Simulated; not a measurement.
Wanted: the native input for a run.

```yaml
Task: band structure
Functional: LDA
Potentials_or_basis: built-in PAW
Cutoff: "420 eV (not typed: the program's choice for these potentials)"
k_mesh: 7 × 7 × 5
Occupations: fermi-dirac, width 0.05 eV
Spin: no spin polarisation
Path: "[[\"G\", \"M\", \"K\", \"G\", \"A\", \"L\", \"H\", \"A\"], [\"L\", \"M\"], [\"K\", \"H\"]]"
Points_for_each_segment_of_the_path: 14
```

Crystal: SnAu (Yuanjiangite).

```
Au Sn
1.0
     4.31400    0.00000    0.00000
    -2.15700    3.73603    0.00000
     0.00000    0.00000    5.51200
Au Sn
2 2
Cartesian
  0.0000 0.0000 2.7560
  0.0000 0.0000 0.0000
  2.1570 1.2453 4.1340
  0.0000 2.4907 1.3780
```

One way to write it, as run:

input.yaml

```yaml
crystal:
  lattice:
    - [4.314, 0.0, 0.0]
    - [-2.157, 3.7360335919, 0.0]
    - [0.0, 0.0, 5.512]
  atoms:
    - { symbol: Au, position: [0.0, 0.0, 0.5] }
    - { symbol: Au, position: [0.0, 0.0, 0.0] }
    - { symbol: Sn, position: [0.6666666667, 0.3333333333, 0.75] }
    - { symbol: Sn, position: [0.3333333333, 0.6666666667, 0.25] }
hamiltonian:
  xc: lda
  pseudopotentials: { kind: paw }
kpoints:
  mp_grid: { grid: [7, 7, 5] }
  band_path:
    path:
      - [[0.0, 0.0, 0.0], [0.5, 0.0, 0.0], [0.3333333333, 0.3333333333, 0.0], [0.0, 0.0, 0.0], [0.0, 0.0, 0.5], [0.5, 0.0, 0.5], [0.3333333333, 0.3333333333, 0.5], [0.0, 0.0, 0.5]]
      - [[0.5, 0.0, 0.5], [0.5, 0.0, 0.0]]
      - [[0.3333333333, 0.3333333333, 0.0], [0.3333333333, 0.3333333333, 0.5]]
    npoints: 14
scf:
  occupations: { method: fermi_dirac, width: 0.05 }
  n_extra_bands: 10
output:
  forces: true
  stress: true
  eigenvalues: true
  fatbands: false
```

Potentials or basis: built-in PAW.

Launch:

```bash
$ dft run input.yaml --threads 2 --pin off --max-ram 5632MiB --backend cpu --events-out ev --progress --plain --runs-dir out
```

Results of the run:

The pressure is -0.9 GPa and the band gap on the k mesh is none (metal or under the smearing width).

Caveat: spin-orbit coupling is left out, which moves the levels of the heavy elements; the PAW data sets come from PBE, with cores solved anew for the run's functional, which leaves a small shift of forces and pressure.

It took 5.6 s on 2 threads of Intel(R) Xeon(R) Platinum 8488C (Sapphire Rapids), with other jobs on the host, peak memory 0.52 GiB.
